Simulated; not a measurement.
Method: DFT, PBE, PAW with the program's default frozen-core files, scalar-relativistic.

Each compound is held at the geometry listed; prototypes and MP cells needn't be known phases (conventional cell, sites, settings):

ZrSi: F-43m, a = 6.09 Å, b = 6.09 Å, c = 6.09 Å, α = 90.00°, β = 90.00°, γ = 90.00°; Zr 4a (0.000 0.000 0.000), Si 4d (0.250 0.250 0.750); zincblende type, relaxed by us; 10×10×10 k mesh, smearing 0.03 eV, no spin
ZrBr: R-3m, a = 3.50 Å, b = 3.50 Å, c = 28.07 Å, α = 90.00°, β = 90.00°, γ = 120.00°; Zr 6c (0.000 0.000 0.209), Br 6c (0.333 0.667 0.058); COD 4343762, reported; 9×9×9 k mesh, smearing 0.01 eV, no spin
ZrC: F-43m, a = 5.09 Å, b = 5.09 Å, c = 5.09 Å, α = 90.00°, β = 90.00°, γ = 90.00°; Zr 4a (0.000 0.000 0.000), C 4d (0.250 0.250 0.750); zincblende type, relaxed by us; 11×11×11 k mesh, smearing 0.03 eV, no spin
Zr2Ni: I4/mcm, a = 6.48 Å, b = 6.48 Å, c = 5.24 Å, α = 90.00°, β = 90.00°, γ = 90.00°; Zr 8h (0.163 0.663 0.000), Ni 4a (0.000 0.000 0.250); COD 2310220, reported; 7×7×6 k mesh, smearing 0.05 eV, cell moment 0.0 μB from parallel starts

Semilocal functionals give too small gaps and can close them; gaps under 0.4 eV may also close off the mesh.

The table gives the Bader charge on Zr.

```
      compound   charge      gap
  ZrSi (F-43m)        ?  0.03 eV
   ZrBr (R-3m)  +0.65 e     none
   ZrC (F-43m)        ?  0.48 eV
Zr2Ni (I4/mcm)  +0.66 e     none
```

**Question.** What belongs in the row "ZrSi (F-43m)", column "charge"?

**Answer.** +1.41 e.

**Question.** Fill in "charge" for the row "ZrC (F-43m)".

**Answer.** +1.89 e.

Timing: 4 timed runs behind this (inputs of 2 to 6 atoms) took 20 to 57 s of wall time each, on 1 to 2 threads of Arm Neoverse V1 (where recorded). Some hosts were shared, and the program was a development build.
